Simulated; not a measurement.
C: a faulty run and its cure

Someone meant to compute C with r2SCAN, plane waves and PAW and wrote this input.

```yaml
crystal:
  lattice:
    - [1.22804797, -2.12706182, 0.0]
    - [1.22804797, 2.12706182, 0.0]
    - [0.0, 0.0, 7.17326776]
  atoms:
    - { symbol: C, position: [0.08337946, 0.91662054, 0.7531376] }
    - { symbol: C, position: [0.58337946, 0.41662054, 0.2468624] }
    - { symbol: C, position: [0.91662054, 0.08337946, 0.2468624], spin: 2.0 }
    - { symbol: C, position: [0.41662054, 0.58337946, 0.7531376] }
basis:
  ecutwfc: 500
kpoints:
  mp_grid: { grid: [18, 18, 6] }
hamiltonian:
  xc: r2scan
scf:
  occupations: { method: gaussian, width: 0.1 }
output:
  forces: true
  stress: true
  eigenvalues: true
  populations: true
magnetization:
  spin_polarized: false
```

Command:

```bash
dft run input.yaml --threads 1 --pin off --max-ram 2560MiB --backend cpu --events-out ev --progress --plain --runs-dir out
```

Output, shortened:

```text
Error: inconsistent input (magnetization.spin_polarized): false but per-atom `spin:`, `per_species`, `initial_magnetization`, `magnetic_field`, or `spin_locking` is set
```

Problem. Why did this happen?

Solution. The fault is starting moments without spin polarisation. Moments need two spin channels. The cure is the moments removed, as this run is meant to be without spin (a magnetic crystal would need spin polarisation switched on instead).

The change to the input:

```diff
 crystal:
   atoms:
-    - { symbol: C, position: [0.91662054, 0.08337946, 0.2468624], spin: 2.0 }
+    - { symbol: C, position: [0.91662054, 0.08337946, 0.2468624] }
-magnetization:
-  spin_polarized: false
```

The mended run converges, with a gap on the mesh of 0.03 eV, a largest force of 0.023 eV/Å.

Time of the mended run: 11 s on 1 thread of Intel(R) Xeon(R) 6975P-C (Granite Rapids), with other jobs on the host, peak memory 0.55 GiB.

This form isn't the element's structure at ambient conditions.